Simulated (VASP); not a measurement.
# CdH2O2 (P-3m1) in VASP: a series of runs

Runs on CdH2O2. Level: PBE+D3(BJ). Tasks: single point.

Program: VASP 6.6.1. These are calculated values, not measurements. Logs are shortened: lines on timing, memory, paths and dates and some standing lists are left out, and cuts for length are marked.

## Step 1: The cell of the first run

It takes space group P-3m1 (No. 164, trigonal). The conventional cell has a = 3.568 Å, b = 3.568 Å, c = 4.643 Å, α = 90.00°, β = 90.00°, γ = 120.00°. Around Cd (site symmetry -3m) lie 6 O at 2.34 Å. Around H (site symmetry 3m) lie 1 O at 0.97 Å. Around O (site symmetry 3m) lie 1 H at 0.97 Å.

The cell comes from a database or a generator and needn't be the stable form of this composition.

## Step 2: Single point, PBE+D3(BJ) (strain +0.015 along x and y, +0.000 along z, atoms carried along)

Contents of INCAR:

```
SYSTEM = CdH2O2
ALGO = Normal ; EDIFF = 1E-6
ENCUT = 520 ; GGA = PE
ISIF = 2 ; ISMEAR = 0
IVDW = 12 ; LASPH = .TRUE.
LCHARG = .FALSE. ; LREAL = .FALSE.
LWAVE = .FALSE. ; NBANDS = 21
NELM = 100 ; PREC = Accurate
SIGMA = 0.05
```

Contents of KPOINTS:

```
k-points
0
G
  9 9 6
  0 0 0
```

Contents of POSCAR:

```
CdH2O2
1.0
    3.5682588542      0.0000000000      0.0000000000
   -1.7841294271      3.0902028150      0.0000000000
    0.0000000000      0.0000000000      4.6429792900
Cd H O
1 2 2
Direct
    0.0000000000      0.0000000000      0.0000000000
    0.6666666667      0.3333333333      0.5509607200
    0.3333333333      0.6666666667      0.4490392800
    0.6666666667      0.3333333333      0.7593720000
    0.3333333333      0.6666666667      0.2406280000
```

Potentials or basis: VASP PAW PBE potentials, release 64 (Cd, H, O).

On the command line:

```bash
> cat potpaw_PBE.64/Cd/POTCAR potpaw_PBE.64/H/POTCAR potpaw_PBE.64/O/POTCAR > POTCAR
> mpirun -np 1 vasp_std > vasp.out
```

OUTCAR:

```text
SYSTEM = CdH2O2
   EDIFF = 1E-6
   ENCUT = 520
   GGA = PE
   ISIF = 2
   ISMEAR = 0
   IVDW = 12
   LASPH = .TRUE.
   LREAL = .FALSE.
   NELM = 100
   PREC = Accurate
 IVDW          = 12

 ion  position               nearest neighbor table
   1  0.000  0.000  0.000-   4 2.34   5 2.34   5 2.34   4 2.34   4 2.34   5 2.34
   2  0.667  0.333  0.551-   4 0.97
   3  0.333  0.667  0.449-   5 0.97
   4  0.667  0.333  0.759-   2 0.97   1 2.34   1 2.34   1 2.34
   5  0.333  0.667  0.241-   3 0.97   1 2.34   1 2.34   1 2.34

  LATTYP: Found a hexagonal cell.
 ALAT       =     3.5682588542
 C/A-ratio  =     1.3011890336

  Lattice vectors:

 A1 = (   3.5682588542,   0.0000000000,   0.0000000000)
 A2 = (  -1.7841294271,   3.0902028150,   0.0000000000)
 A3 = (   0.0000000000,   0.0000000000,   4.6429792900)

Analysis of symmetry for initial positions (statically):
=====================================================================
 Subroutine PRICEL returns:
 Original cell was already a primitive cell.

 Routine SETGRP: Setting up the symmetry group for a
 hexagonal supercell.

 Subroutine GETGRP returns: Found 12 space group operations
 (whereof 12 operations were pure point group operations)
 out of a pool of 24 trial point group operations.

The static configuration has the point symmetry D_3d.

Analysis of symmetry for dynamics (positions and initial velocities):
=====================================================================
 Subroutine PRICEL returns:
 Original cell was already a primitive cell.

 Routine SETGRP: Setting up the symmetry group for a
 hexagonal supercell.

 Subroutine GETGRP returns: Found 12 space group operations
 (whereof 12 operations were pure point group operations)
 out of a pool of 24 trial point group operations.

The dynamic configuration has the point symmetry D_3d.

 Subroutine INISYM returns: Found 12 space group operations
 (whereof 12 operations are pure point group operations),
 and found     1 'primitive' translations

----------------------------------------------------------------------------------------

                                     Primitive cell

  volume of cell :      51.1965

  direct lattice vectors                    reciprocal lattice vectors
     3.568258854  0.000000000  0.000000000     0.280248727  0.161801678  0.000000000
    -1.784129427  3.090202815  0.000000000     0.000000000  0.323603355  0.000000000
     0.000000000  0.000000000  4.642979290     0.000000000  0.000000000  0.215378949

  length of vectors
     3.568258854  3.568258854  4.642979290     0.323603355  0.323603355  0.215378949

  position of ions in fractional coordinates (direct lattice)
     0.000000000  0.000000000  0.000000000
     0.666666667  0.333333333  0.550960720
     0.333333333  0.666666667  0.449039280
     0.666666667  0.333333333  0.759372000
     0.333333333  0.666666667  0.240628000

  ion indices of the primitive-cell ions
   primitive index   ion index
                 1           1
                 2           2
                 3           3
                 4           4
                 5           5

----------------------------------------------------------------------------------------

 KPOINTS: k-points

Automatic generation of k-mesh.
 Grid dimensions read from file:
 generate k-points for:    9    9    6

 Generating k-lattice:

  Cartesian coordinates                     Fractional coordinates (reciprocal lattice)
     0.031138747  0.017977964  0.000000000     0.111111111 -0.000000000  0.000000000
     0.000000000  0.035955928  0.000000000     0.000000000  0.111111111  0.000000000
     0.000000000  0.000000000  0.035896492     0.000000000  0.000000000  0.166666667

  Length of vectors
     0.035955928  0.035955928  0.035896492

  Shift w.r.t. Gamma in fractional coordinates (k-lattice)
     0.000000000  0.000000000  0.000000000

 Subroutine IBZKPT returns following result:
 ===========================================

 Found     62 irreducible k-points:

 Following reciprocal coordinates:
            Coordinates               Weight
  0.000000  0.000000  0.000000      1.000000
  0.111111  0.000000  0.000000      6.000000
  0.222222  0.000000  0.000000      6.000000
  0.333333  0.000000  0.000000      6.000000
  0.444444  0.000000  0.000000      6.000000
  0.111111  0.111111  0.000000      6.000000
[... 16 lines left out ...]
  0.222222  0.111111  0.166667     12.000000
 -0.111111  0.333333  0.166667     12.000000
 [... further k-points ...]
   k-points           NKPTS =     62   k-points in BZ     NKDIM =     62   number of bands    NBANDS=     21
   number of dos      NEDOS =    301   number of ions     NIONS =      5
   total plane-waves  NPLWV =  28224
   dimension x,y,z NGX =    28 NGY =   28 NGZ =   36
   dimension x,y,z NGXF=    56 NGYF=   56 NGZF=   72
   ions per type =               1   2   2
   NGX,Y,Z   is equivalent  to a cutoff of  13.05, 13.05, 12.89 a.u.
   NGXF,Y,Z  is equivalent  to a cutoff of  26.09, 26.09, 25.78 a.u.
 SYSTEM =  CdH2O2
   PREC   = accura    normal or accurate (medium, high low for compatibility)
   ISTART =      0    job   : 0-new  1-cont  2-samecut
   ICHARG =      2    charge: 1-file 2-atom 10-const
   ISPIN  =      1    spin polarized calculation?
   LNONCOLLINEAR =      F non collinear calculations
   LSORBIT =      F    spin-orbit coupling
   LASPH  =      T    aspherical Exc in radial PAW
   ENCUT  =  520.0 eV  38.22 Ry    6.18 a.u.   6.63  6.63  8.63*2*pi/ulx,y,z
   NELM   =    100;   NELMIN=  2; NELMDL= -5     # of ELM steps
   EDIFF  = 0.1E-05   stopping-criterion for ELM
   LREAL  =      F    real-space projection
   EDIFFG = 0.1E-04   stopping-criterion for IOM
   NSW    =      0    number of steps for IOM
   IBRION =     -1    ionic relax: 0-MD 1-quasi-New 2-CG
   NFREE  =      0    steps in history (QN), initial steepest desc. (CG)
   ISIF   =      2    stress and relaxation
   ISYM   =      2    0-nonsym 1-usesym 2-fastsym
   POTIM  = 0.5000    time-step for ionic-motion
   TEBEG  =    0.0;   TEEND  =   0.0 temperature during run
   PSTRESS=    0.0 pullay stress
   NELECT =      26.0000    total number of electrons
   NUPDOWN=      -1.0000    fix difference up-down
   EMIN   =  10.00;   EMAX   =-10.00  energy-range for DOS
   EFERMI =   0.00;   METHOD = LEGACY
   ISMEAR =     0;   SIGMA  =   0.05  broadening in eV -4-tet -1-fermi 0-gaus
   EFERMI_NEDOS =   21; number of points for ismear=-14 and -15
   IALGO  =     38    algorithm
   IMIX   =      4    mixing-type and parameters
     AMIX     =   0.40;   BMIX     =  1.00
     AMIX_MAG =   1.60;   BMIX_MAG =  1.00
  volume/ion in A,a.u.               =      10.24        69.10
  Fermi-wavevector in a.u.,A,eV,Ry     =   1.306129  2.468225 23.211155  1.705972
  Thomas-Fermi vector in A             =   2.436951
   LORBIT       =      0    0 simple, 1 ext, 2 COOP (PROOUT), +10 PAW based schemes
   GGA     = PE    functional components
   LHFCALC =     F    Hartree Fock is set to
   AEXX    =    0.0000 exact exchange contribution
   IVDW    =    12    specifies the selected vdW correction
   LEPSILON=     F    determine dielectric tensor
   LRPA    =     F    only Hartree local field effects (RPA)
 non-spin polarized calculation
 Gauss-broadening in eV      SIGMA  =   0.05
  energy-cutoff  :      520.00
  volume of cell :       51.20
 maximum number of plane-waves:      1409
 NGX is ok and might be reduce to    28
   NGX = 13   NGY = 13   NGZ = 17

 number of electron      25.9999998 magnetization

 Free energy of the ion-electron system (eV)
  ---------------------------------------------------
  ext. energy  EPLUGINS =         0.00000000
  ---------------------------------------------------
  free energy    TOTEN  =       -22.58187248 eV

  energy without entropy =      -22.58187248  energy(sigma->0) =      -22.58187248

 E-fermi :   0.0471     XC(G=0):  -9.7919

 val. band max:       -0.2353846893   @ k =   0.4444   0.0000   0.0000
 cond. band min:       1.4421983334   @ k =   0.0000   0.0000   0.0000
 fundamental gap:      1.6775830227
 Fermi energy:         0.0471330229

 k-point     1 :       0.0000    0.0000    0.0000
  band No.  band energies     occupation
      1     -18.6393      2.00000
      2     -17.6961      2.00000
      3      -7.6326      2.00000
      4      -6.5716      2.00000
      5      -6.5716      2.00000
      6      -5.9290      2.00000
[... 13 lines left out ...]
     20      14.3083      0.00000
     21      16.8778      0.00000

 k-point     2 :       0.1111    0.0000    0.0000
  band No.  band energies     occupation
      1     -18.5962      2.00000
      2     -17.7145      2.00000
      3      -7.5263      2.00000
      4      -6.5853      2.00000
      5      -6.5245      2.00000
      6      -5.9601      2.00000
[... 13 lines left out ...]
     20      14.9539      0.00000
     21      16.4995      0.00000

 k-point     3 :       0.2222    0.0000    0.0000
  band No.  band energies     occupation
      1     -18.4796      2.00000
      2     -17.7673      2.00000
      3      -7.2539      2.00000
      4      -6.5958      2.00000
      5      -6.4186      2.00000
      6      -6.0571      2.00000
[... 13 lines left out ...]
     20      14.1398      0.00000
     21      15.4656      0.00000
[... 457 lines left out ...]
 k-point    23 :       0.2222    0.1111    0.1667
  band No.  band energies     occupation
      1     -18.3441      2.00000
      2     -17.8533      2.00000
      3      -6.9515      2.00000
      4      -6.7436      2.00000
      5      -6.3267      2.00000
      6      -6.1009      2.00000
[... 13 lines left out ...]
     20      13.0257      0.00000
     21      15.3029      0.00000

 k-point    24 :      -0.1111    0.3333    0.1667
  band No.  band energies     occupation
      1     -18.3554      2.00000
      2     -17.8392      2.00000
      3      -7.1314      2.00000
      4      -6.6066      2.00000
      5      -6.3443      2.00000
      6      -6.1174      2.00000
[... 13 lines left out ...]
     20      13.8383      0.00000
     21      15.1438      0.00000

 [... further k-points ...]

------------------------ aborting loop because EDIFF is reached ----------------------------------------

 Edisp (eV)   -0.63463

 E8    (eV) :    -0.2152

  FORCE on cell =-STRESS in cart. coord.  units (eV):
  Direction    XX          YY          ZZ          XY          YZ          ZX
  --------------------------------------------------------------------------------------
  -------------------------------------------------------------------------------------
  Total      -0.44363    -0.44363     0.33249     0.00000     0.00000     0.00000
  in kB     -13.88312   -13.88312    10.40508     0.00000     0.00000     0.00000
  external pressure =       -5.79 kB  Pullay stress =        0.00 kB

 VOLUME and BASIS-vectors are now :
 -----------------------------------------------------------------------------
  energy-cutoff  :      520.00
  volume of cell :       51.20
      direct lattice vectors                 reciprocal lattice vectors
     3.568258854  0.000000000  0.000000000     0.280248727  0.161801678  0.000000000
    -1.784129427  3.090202815  0.000000000     0.000000000  0.323603355  0.000000000
     0.000000000  0.000000000  4.642979290     0.000000000  0.000000000  0.215378949

 POSITION                                       TOTAL-FORCE (eV/Angst)
 -----------------------------------------------------------------------------------
      0.00000      0.00000      0.00000        -0.000000      0.000000      0.000000
      1.78413      1.03007      2.55810        -0.000000     -0.000000     -0.381138
     -0.00000      2.06014      2.08488        -0.000000      0.000000      0.381138
      1.78413      1.03007      3.52575         0.000000      0.000000      0.474447
     -0.00000      2.06014      1.11723         0.000000     -0.000000     -0.474447
 -----------------------------------------------------------------------------------
    total drift:                                0.000000     -0.000000      0.000000

  FREE ENERGIE OF THE ION-ELECTRON SYSTEM (eV)
  ---------------------------------------------------
  free  energy   TOTEN  =       -23.2165063659 eV

  energy  without entropy=      -23.2165063659  energy(sigma->0) =      -23.21650637
```

Run time: 58 s. Hardware: 1 thread of Intel Xeon Platinum 8259CL at 2.50GHz (Skylake/Cascade Lake), shared host; peak memory 0.23 GiB.

What came out:

- Free energy: -23.2165 eV
- Pressure: -0.6 GPa
- Largest force: 0.474 eV/Å
- Band gap on the k mesh: 1.68 eV, indirect (least direct gap 2.03 eV)
- Dispersion energy per atom: -0.127 eV

Forces on the atoms (eV/Å):
```
Cd   0.000  0.000  0.000
H    0.000  0.000 -0.381
H    0.000  0.000  0.381
O    0.000  0.000  0.474
O    0.000  0.000 -0.474
```

Stress tensor (GPa, compression positive):
```
-1.39  0.00  0.00
 0.00 -1.39  0.00
 0.00  0.00  1.04
```

Levels at points of the mesh, in eV from the valence-band top:
```tsv
k point	band 9	band 10	band 11	band 12	band 13	band 14	band 15	band 16	band 17	band 18
(0.00, 0.00, 0.00)	-4.14	-0.95	-0.95	-0.35	-0.35	1.68	6.31	10.05	12.70	12.70
(0.00, 0.00, 0.50)	-4.92	-1.19	-1.19	-0.08	-0.08	4.22	4.43	11.10	11.42	12.65
```

Caveat: an odd mesh through Γ misses points on the zone boundary, where band edges often lie.

(Part 1 of 2 ends here.)
